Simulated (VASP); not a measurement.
# BaFeO3 (Pm-3m) in VASP: notebook, part 2 of 3

VASP 6.6.1. The steps go on from the part before.

### Step 4. Electric field gradients, PBE, collinear spin, ferromagnetic start

The input, INCAR:

```
SYSTEM = BaFeO3
PREC = Accurate
ENCUT = 520
EDIFF = 1E-8
ISMEAR = 0
SIGMA = 0.02
LREAL = .False.
LASPH = .True.
NELM = 120
ALGO = Normal
ISIF = 2
LWAVE = .False.
LCHARG = .False.
ISPIN = 2
MAGMOM = 0 3 0 0 0
LORBIT = 11
LMAXMIX = 4
GGA = PE
LEFG = .True.
```

The input, KPOINTS:

```
regular mesh
0
Gamma
  7 7 7
  0 0 0
```

The input, POSCAR:

```
BaFeO3
1.0
    4.0200000000      0.0000000000      0.0000000000
    0.0000000000      4.0200000000      0.0000000000
    0.0000000000      0.0000000000      4.0200000000
Ba Fe O
1 1 3
Direct
    0.0000000000      0.0000000000      0.0000000000
    0.5000000000      0.5000000000      0.5000000000
    0.5000000000      0.0000000000      0.5000000000
    0.0000000000      0.5000000000      0.5000000000
    0.5000000000      0.5000000000      0.0000000000
```

Potentials or basis: VASP PAW PBE potentials, release 64 (Ba_sv, Fe, O).

Started as:

```
$ cat potpaw_PBE.64/Ba_sv/POTCAR potpaw_PBE.64/Fe/POTCAR potpaw_PBE.64/O/POTCAR > POTCAR
$ mpirun -np 1 vasp_std > vasp.out
```

OUTCAR:

```text
SYSTEM = BaFeO3
   PREC = Accurate
   ENCUT = 520
   EDIFF = 1E-8
   ISMEAR = 0
   LREAL = .False.
   LASPH = .True.
   NELM = 120
   ISIF = 2
   ISPIN = 2
   LORBIT = 11
   GGA = PE

 ion  position               nearest neighbor table
   1  0.000  0.000  0.000-   3 2.84   4 2.84   5 2.84   3 2.84   4 2.84   4 2.84   5 2.84   4 2.84
                             3 2.84   5 2.84   3 2.84   5 2.84   2 3.48   2 3.48   2 3.48   2 3.48
   2  0.500  0.500  0.500-   3 2.01   4 2.01   5 2.01   5 2.01   3 2.01   4 2.01   1 3.48   1 3.48
                             1 3.48   1 3.48   1 3.48   1 3.48   1 3.48   1 3.48
   3  0.500  0.000  0.500-   2 2.01   2 2.01   1 2.84   1 2.84   1 2.84   1 2.84
   4  0.000  0.500  0.500-   2 2.01   2 2.01   1 2.84   1 2.84   1 2.84   1 2.84
   5  0.500  0.500  0.000-   2 2.01   2 2.01   1 2.84   1 2.84   1 2.84   1 2.84

  LATTYP: Found a simple cubic cell.
 ALAT       =     4.0200000000

  Lattice vectors:

 A1 = (   4.0200000000,   0.0000000000,   0.0000000000)
 A2 = (   0.0000000000,   4.0200000000,   0.0000000000)
 A3 = (   0.0000000000,   0.0000000000,   4.0200000000)

Analysis of symmetry for initial positions (statically):
[... 1322 lines left out ...]
   2      -0.000    -0.000     0.000     0.000    -0.000     0.000
   3     -60.793   121.586   -60.793     0.000    -0.000     0.000
   4     121.586   -60.793   -60.793     0.000     0.000     0.000
   5     -60.793   -60.793   121.586     0.000     0.000     0.000
---------------------------------------------------------------------

 Electric field gradients after diagonalization (V/A^2)
 (convention: |V_zz| > |V_xx| > |V_yy|)
----------------------------------------------------------------------
 ion       V_xx      V_yy      V_zz     asymmetry (V_yy - V_xx)/ V_zz
----------------------------------------------------------------------
   1      -0.000     0.000    -0.000      -1.023
   2      -0.000     0.000    -0.000      -0.976
   3     -60.793   -60.793   121.586       0.000
   4     -60.793   -60.793   121.586       0.000
   5     -60.793   -60.793   121.586       0.000
----------------------------------------------------------------------

           NMR quadrupolar parameters

 Cq : quadrupolar parameter    Cq=e*Q*V_zz/h
 eta: asymmetry parameters     (V_yy - V_xx)/ V_zz
 Q  : nuclear electric quadrupole moment in mb (millibarn)
----------------------------------------------------------------------
 ion       Cq(MHz)       eta       Q (mb)
----------------------------------------------------------------------
   1      -0.000      -1.023       1.000
   2      -0.000      -0.976       1.000
   3       0.294       0.000       1.000
   4       0.294       0.000       1.000
   5       0.294       0.000       1.000
----------------------------------------------------------------------

 total charge

# of ion       s       p       d       tot
------------------------------------------
    1        2.005   5.646   0.305   7.956
    2        0.366   0.534   5.893   6.793
    3        1.569   3.375   0.000   4.943
    4        1.569   3.375   0.000   4.943
    5        1.569   3.375   0.000   4.943
--------------------------------------------------
tot          7.078  16.303   6.197  29.579

 magnetization (x)

# of ion       s       p       d       tot
------------------------------------------
    1        0.001   0.009   0.005   0.016
    2        0.023   0.019   3.110   3.152
    3        0.011   0.164   0.000   0.175
    4        0.011   0.164   0.000   0.175
    5        0.011   0.164   0.000   0.175
--------------------------------------------------
tot          0.056   0.520   3.115   3.691
```

OSZICAR:

```text
N       E                     dE             d eps       ncg     rms          rms(c)
DAV:   1     0.327544938037E+03    0.32754E+03   -0.17635E+04  1920   0.154E+03
DAV:   2    -0.134710818272E+02   -0.34102E+03   -0.31827E+03  2272   0.371E+02
[... 12 lines left out ...]
DAV:  15    -0.343628558224E+02    0.15663E-05   -0.38424E-05  2568   0.138E-01    0.239E-02
DAV:  16    -0.343628567946E+02   -0.97216E-06   -0.95730E-06  2528   0.236E-02    0.102E-02
DAV:  17    -0.343628570364E+02   -0.24180E-06   -0.35260E-06  2680   0.242E-02    0.381E-03
DAV:  18    -0.343628570163E+02    0.20114E-07   -0.58605E-07  2688   0.120E-02    0.325E-03
DAV:  19    -0.343628568849E+02    0.13138E-06   -0.21902E-07  2672   0.105E-02    0.124E-03
DAV:  20    -0.343628568781E+02    0.67412E-08   -0.16350E-08  1800   0.278E-03
   1 F= -.34362857E+02 E0= -.34362726E+02  d E =-.262546E-03  mag=     3.8764
```

Wall time 40 s (1 thread of Intel Xeon 6975P-C (Granite Rapids), shared host); peak memory 0.21 GiB.

What came out:

```
Free energy                                           : -34.3629 eV
Pressure                                              : -4.2 GPa
Band gap on the k mesh                                : none (metal or under the smearing width)
Net moment                                            : 3.88 μB per cell
Site moments                                          : Ba +0.02; Fe +3.15; O +0.17 μB
Valence electrons inside the program's atomic spheres : Ba 7.96; Fe 6.79; O 4.94
```

Electric field gradients, principal values (V/Å²):
```
atom      Vxx      Vyy      Vzz
1 Ba    0.000    0.000    0.000
2 Fe    0.000    0.000    0.000
 3 O  -60.793  -60.793  121.586
 4 O  -60.793  -60.793  121.586
 5 O  -60.793  -60.793  121.586
```

Caveat: a cell with one magnetic atom can't hold antiferromagnetic order, which such compounds often take; semilocal functionals often make such compounds metallic where correlation or magnetic order opens a gap, which also shifts bond lengths. Spin-orbit coupling is left out, which matters for the levels of Ba.

### Step 5. Core levels, PBE, collinear spin, ferromagnetic start

The input, INCAR:

```
SYSTEM = BaFeO3
ALGO = Fast ; EDIFF = 1E-6
ENCUT = 520 ; GGA = PE
ICORELEVEL = 1 ; ISIF = 2
ISMEAR = 0 ; ISPIN = 2
LASPH = .TRUE. ; LCHARG = .FALSE.
LMAXMIX = 4 ; LORBIT = 11
LREAL = .FALSE. ; LWAVE = .FALSE.
MAGMOM = 0 3 0 0 0 ; NELM = 100
PREC = Accurate ; SIGMA = 0.02
```

The input, KPOINTS:

```
k-points
0
G
  7 7 7
  0 0 0
```

POSCAR is that of step 4.

Potentials or basis: VASP PAW PBE potentials, release 64 (Ba_sv, Fe, O).

Started as:

```
$ cat potpaw_PBE.64/Ba_sv/POTCAR potpaw_PBE.64/Fe/POTCAR potpaw_PBE.64/O/POTCAR > POTCAR
$ mpirun -np 1 vasp_std > vasp.out
```

OUTCAR:

```text
SYSTEM = BaFeO3
   EDIFF = 1E-6
   ENCUT = 520
   GGA = PE
   ISIF = 2
   ISMEAR = 0
   ISPIN = 2
   LASPH = .TRUE.
   LORBIT = 11
   LREAL = .FALSE.
   NELM = 100
   PREC = Accurate

 ion  position               nearest neighbor table
   1  0.000  0.000  0.000-   3 2.84   4 2.84   5 2.84   3 2.84   4 2.84   4 2.84   5 2.84   4 2.84
                             3 2.84   5 2.84   3 2.84   5 2.84   2 3.48   2 3.48   2 3.48   2 3.48
   2  0.500  0.500  0.500-   3 2.01   4 2.01   5 2.01   5 2.01   3 2.01   4 2.01   1 3.48   1 3.48
                             1 3.48   1 3.48   1 3.48   1 3.48   1 3.48   1 3.48
   3  0.500  0.000  0.500-   2 2.01   2 2.01   1 2.84   1 2.84   1 2.84   1 2.84
   4  0.000  0.500  0.500-   2 2.01   2 2.01   1 2.84   1 2.84   1 2.84   1 2.84
   5  0.500  0.500  0.000-   2 2.01   2 2.01   1 2.84   1 2.84   1 2.84   1 2.84

  LATTYP: Found a simple cubic cell.
 ALAT       =     4.0200000000

  Lattice vectors:

 A1 = (   4.0200000000,   0.0000000000,   0.0000000000)
 A2 = (   0.0000000000,   4.0200000000,   0.0000000000)
 A3 = (   0.0000000000,   0.0000000000,   4.0200000000)

Analysis of symmetry for initial positions (statically):
[... 1041 lines left out ...]
  -------------------------------------------------------------------------------------
  Total       -1.7099393     -1.7099393     -1.7099393     -0.0000000     -0.0000000      0.0000000
  in kB      -42.1709234    -42.1709234    -42.1709234     -0.0000000     -0.0000000      0.0000000
  external PRESSURE =     -42.1709234 kB  Pullay stress =       0.0000000 kB

 VOLUME and BASIS-vectors are now :
 -----------------------------------------------------------------------------
  energy-cutoff  :      520.00
  volume of cell :       64.96
      direct lattice vectors                 reciprocal lattice vectors
     4.020000000  0.000000000  0.000000000     0.248756219  0.000000000  0.000000000
     0.000000000  4.020000000  0.000000000     0.000000000  0.248756219  0.000000000
     0.000000000  0.000000000  4.020000000     0.000000000  0.000000000  0.248756219

 POSITION                                       TOTAL-FORCE (eV/Angst)
 -----------------------------------------------------------------------------------
      0.00000      0.00000      0.00000         0.000000      0.000000      0.000000
      2.01000      2.01000      2.01000         0.000000      0.000000      0.000000
      2.01000      0.00000      2.01000         0.000000      0.000000      0.000000
      0.00000      2.01000      2.01000         0.000000      0.000000      0.000000
      2.01000      2.01000      0.00000         0.000000      0.000000      0.000000
 -----------------------------------------------------------------------------------
    total drift:                                0.000000      0.000000     -0.000000

  FREE ENERGIE OF THE ION-ELECTRON SYSTEM (eV)
  ---------------------------------------------------
  free  energy   TOTEN  =       -34.3628547504 eV

  energy  without entropy=      -34.3625919876  energy(sigma->0) =      -34.36272337

 total charge

# of ion       s       p       d       tot
------------------------------------------
    1        2.005   5.646   0.305   7.956
    2        0.366   0.534   5.893   6.793
    3        1.569   3.375   0.000   4.943
    4        1.569   3.375   0.000   4.943
    5        1.569   3.375   0.000   4.943
--------------------------------------------------
tot          7.078  16.303   6.198  29.579

 magnetization (x)

# of ion       s       p       d       tot
------------------------------------------
    1        0.001   0.009   0.005   0.016
    2        0.023   0.019   3.110   3.152
    3        0.011   0.164   0.000   0.175
    4        0.011   0.164   0.000   0.175
    5        0.011   0.164   0.000   0.175
--------------------------------------------------
tot          0.056   0.520   3.115   3.691
```

stdout:

```text
POSCAR found type information on POSCAR BaFeO
 POSCAR found :  3 types and       5 ions
 scaLAPACK will be used
 LDA part: xc-table for (Slater+PW92), standard interpolation
 POSCAR, INCAR and KPOINTS ok, starting setup
 FFT: planning ... GRIDC
 FFT: planning ... GRID_SOFT
 FFT: planning ... GRID
 WAVECAR not read
 entering main loop
WARNING in EDDRMM: call to ZHEGV failed, returncode =   8  4     23
```

Run time: 49 s. Hardware: 1 thread of Intel Xeon 6975P-C (Granite Rapids), shared host; peak memory 0.22 GiB.

What came out:

| Item | Value |
| --- | --- |
| Free energy | -34.3629 eV |
| Pressure | -4.2 GPa |
| Band gap on the k mesh | none (metal or under the smearing width) |
| Net moment | 3.88 μB per cell |
| Site moments | Ba +0.02; Fe +3.15; O +0.17 μB |
| Valence electrons inside the program's atomic spheres | Ba 7.96; Fe 6.79; O 4.94 |

Core levels (eV, on the scale of the bands):
```tsv
atom	levels
1 Ba	1s -37237.8, 2s -5875.3, 2p -5266.5, 3s -1230.8, 3p -1035.8, 3d -752.7, 4s -232.0, 4p -169.1, 4d -77.8
2 Fe	1s -6991.4, 2s -812.4, 2p -691.2, 3s -85.7, 3p -51.7
3 O	1s -502.0
4 O	1s -502.0
5 O	1s -502.0
```

Caveat: a cell with one magnetic atom can't hold antiferromagnetic order, which such compounds often take; semilocal functionals often make such compounds metallic where correlation or magnetic order opens a gap, which also shifts bond lengths. With open d or f shells a metallic result of PBE can be an artefact of self-interaction; +U or a hybrid may open a gap.

(Continued in part 3 of 3.)
